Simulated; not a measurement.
AlRh: strain energy, fitted

AlRh, Pm-3m, a = 2.972 Å. The structure is a Materials Project entry; whether it is the stable form wasn't checked. The program: PBEsol, PAW, 420 eV, Γ-centred 14×14×14 mesh on 2 atoms, Gaussian smearing 0.10 eV; no spin polarisation. Series: biaxial strain in the a-b plane, c and atoms relaxed; x is the strain in per cent. y is the free energy over the unstrained cell, V0 = 13.122 Å³/atom.

| x (%) | y (meV/atom) |
| --- | --- |
| -4.5 | ? |
| -3.0 | 22.48 |
| -1.5 | 6.69 |
| 0.0 | 0.00 |
| 1.5 | 6.97 |
| 3.0 | 26.88 |
| 4.5 | 58.14 |

Question: Fit y = c2 x² + c3 x³ to the other rows, turn c2 into a modulus, and predict the missing energy.

Answer: Least squares on the rows shown. y = 2.6926 x² + 0.045899 x³. In eV per unit strain² c2 is 26.93; M is the biaxial modulus (E = M V0 ε²): 26.93 × 160.2 / (13.122) = 329 GPa. With a term in x⁴ added, the coefficient of x² becomes 2.963, 10 % more, which shows how far this figure hangs on the form. At x = -4.5 the fit asked for gives 50.34 meV/atom. The run gave 46.82 meV/atom, so the fit is 3.52 meV/atom too high, 6.1 % of the span of the series, against an rms of 0.87 meV/atom on the fitted rows. The row lies outside the fitted range. With a term in x⁴ added, a fit to the same known rows predicts 42.94 meV/atom, which misses by about as much or more on the other side: the known rows don't fix the higher terms.

Wall time of the runs with 2 atoms in the input, where recorded: PBEsol single point, 2 s; PBEsol cell relaxation (6 runs), 13 to 19 s each. They ran on one thread (processor not recorded). The times give a sense of scale, and aren't a controlled comparison. The program was a development build.
